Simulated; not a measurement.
# AgI: the effect of functional

The system is AgI.

```
CELL_PARAMETERS angstrom
0.00000 3.19276 3.19276
3.19276 0.00000 3.19276
3.19276 3.19276 0.00000
ATOMIC_POSITIONS crystal
I 0.75000 0.75000 0.75000
Ag 0.00000 0.00000 0.00000
```

Measurements of this composition are mostly on another form, of space group No. 229.

The cell isn't the ideal one: volume scaled by 0.96.

Alike in all runs:

* Program: an electronic-structure code
* Task: single point
* Potentials or basis: all-electron LAPW, scalar-relativistic
* Cutoff: 259 eV (chosen from the basis error)
* Basis error allowed: 0.001 eV/atom
* k mesh: 7 × 7 × 7
* Occupations: fermi-dirac, width 0.05 eV
* Spin: no spin polarisation

| functional | gap on the mesh (eV) | pressure (GPa) |
| --- | --- | --- |
| LDA | 1.05 | -0.7 |
| PBEsol | 1.19 | 1.1 |
| r2SCAN | ? | ? |

Task: What does the run with functional r2SCAN give?

Result: gap on the mesh 1.83 eV; pressure 3.2 GPa.

Caveats: spin-orbit coupling is left out, which moves the levels of the heavy elements.

Runs at the PBE level aren't shown here.

Wall time of the runs with 2 atoms in the input: PBEsol single point, 10 s; LDA single point, 12 s; r2SCAN single point, 15 s. They ran on one thread of Intel Xeon at 2.7 GHz. The times give a sense of scale, and aren't a controlled comparison. The hosts were shared, so the times are rough. The program was a development build.
